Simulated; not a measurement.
Runs of the program on NbRh. It takes space group P4/mmm (No. 123, tetragonal). The conventional cell has a = 2.842 Å, b = 2.842 Å, c = 3.809 Å, α = 90.00°, β = 90.00°, γ = 90.00°. Around Rh (site symmetry 4/mmm) lie 8 Nb at 2.77 Å and 4 Rh at 2.84 Å. Nb (site symmetry 4/mmm) has 8 Rh at 2.77 Å and 4 Nb at 2.84 Å as nearest neighbours.

```tsv
task	level	cell	k mesh	cutoff (eV)	points for each segment of the path	gap on the mesh (eV)	pressure (GPa)	relaxed volume (Å³/atom)
relaxation of cell and atoms	revPBE	relaxed	9 × 9 × 7	420	-	none	0.0	(b)
band structure	r2SCAN	as given	9 × 9 × 7	500	14	none	3.6	-
phonons	LDA	as given	7 × 7 × 5	420	-	none	-	-
relaxation of cell and atoms	BLYP	relaxed	9 × 9 × 7	420	-	none	0.0	16.55
relaxation of cell and atoms	BLYP+D4	relaxed	9 × 9 × 7	420	-	none	0.0	(a)
band structure	BLYP	as given	9 × 9 × 7	420	14	none	17.2	-
```

Alike in all rows: potentials or basis built-in PAW; no spin polarisation; smearing fermi-dirac 0.05 eV.

**Question.** Estimate the missing entries.

**Answer.** (a) 15.76; (b) 16.04.

Caveats: the PAW data sets come from PBE, with cores solved anew for the run's functional, which leaves a small shift of forces and pressure; the plane-wave basis is chosen anew once the cell has moved, so the energies of steps on either side of that aren't comparable (some runs); pairwise dispersion overbinds metals, which lowers pressure and volume (some runs); so large a pressure means that the cell lies far from this level's equilibrium, or that cutoff or potentials fall short (some runs).

A k mesh can miss the band edges, and the runs leave out spin-orbit coupling on Nb, Rh.

A gap of «none» marks a metal or a gap under the smearing width.

Runs at the PBE level aren't shown here.

Wall time of the runs: BLYP band structure (2 atoms), 2.1 s; LDA phonon run, 4.9 s; r2SCAN band structure (2 atoms), 5.9 s; BLYP+D4 cell relaxation (2 atoms), 6.1 s; revPBE cell relaxation (2 atoms), 6.5 s; BLYP cell relaxation (2 atoms), 7.3 s. They ran on 2 threads of Arm Neoverse V1 or Arm Neoverse V2. Launch command: `dft run input.yaml --threads 2 --pin off --max-ram 5632MiB --backend cpu --events-out ev --progress --plain --runs-dir out`. The times give a sense of scale, and aren't a controlled comparison. The hosts were shared, and the program was a development build.
